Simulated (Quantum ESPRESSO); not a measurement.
Runs of Quantum ESPRESSO 7.5 on TiSi. Symmetry: Amm2, No. 38, orthorhombic system. Conventional cell: a = 3.799 Å, b = 3.613 Å, c = 4.279 Å, α = 90.00°, β = 90.00°, γ = 90.00°. Ti (site symmetry mm2) is surrounded by 8 Si at 2.62 to 2.90 Å and 4 Ti at 2.80 Å. Around Si (site symmetry mm2) lie 8 Ti at 2.62 to 2.90 Å and 4 Si at 2.80 Å. The cell comes from a database or a generator and needn't be the stable form of this composition.

| task | level | potentials or basis | cell | k mesh | cutoff (eV) | SCF threshold | form of the LDA correlation | symmetry | gap on the mesh (eV) | pressure (GPa) | V0 of scaled cells (Å³/atom) | B0 (GPa) | largest force (eV/Å) |
| --- | --- | --- | --- | --- | --- | --- | --- | --- | --- | --- | --- | --- | --- |
| equation of state | PBEsol | GBRV 1.5 PBEsol | as given | 7 × 10 × 10 | 612 | 4e-10 Ry | - | - | - | - | 14.21 | 147 | - |
| band structure | LDA | GBRV 1.5 LDA | as given | 7 × 10 × 10 | 612 | 4e-10 Ry | PZ81 | - | none | -8.0 | - | - | 0.03 |
| equation of state | r2SCAN | SG15 PBE 1.2 | as given | 6 × 8 × 8 | 952 | 1e-08 Ry | - | off | - | - | 14.56 | (b) | - |
| single point | PBEsol | GBRV 1.5 PBEsol | as given | 7 × 10 × 10 | 612 | 4e-10 Ry | - | - | none | -4.5 | - | - | 0.04 |
| band structure | r2SCAN | SG15 PBE 1.2 | as given | 7 × 10 × 10 | 952 | 1e-08 Ry | - | off | none | -1.4 | - | - | 0.04 |
| single point | PBEsol | GBRV 1.5 PBEsol | atoms moved at random, drawn with an rms of 0.05 Å | 7 × 10 × 10 | 612 | 4e-10 Ry | - | - | none | -4.5 | - | - | 0.07 |
| equation of state | LDA | GBRV 1.5 LDA | as given | 7 × 10 × 10 | 612 | 4e-10 Ry | PZ81 | - | - | - | 13.86 | (a) | - |

Alike in all rows: no spin polarisation; smearing fermi-dirac 0.05 eV.

Problem. Estimate the missing entries.

Solution. (a) 155; (b) 143.

Caveats: the cell was scaled at fixed shape and fractional positions, which overstates the stiffness of a crystal with free parameters, most of all of layers and chains (some runs); the potentials were made for another functional, which shifts forces and pressure (some runs).

A gap of «none» marks a metal or a gap under the smearing width.

Wall time of the runs with 2 atoms in the input: LDA band structure, 16 s; PBEsol single point (2 runs), 15 to 29 s each; LDA equation of state, 77 s; PBEsol equation of state, 81 s; r2SCAN band structure, 3.5 min; r2SCAN equation of state, 10 min. They ran on 2 MPI ranks of Arm Neoverse V2. Launch command of the longest: `OMP_NUM_THREADS=1 mpirun -n 2 pw.x -nk 2 -in pw.in > pw.out`. This isn't a like-for-like benchmark. The hosts were shared with other jobs, which can slow a run.
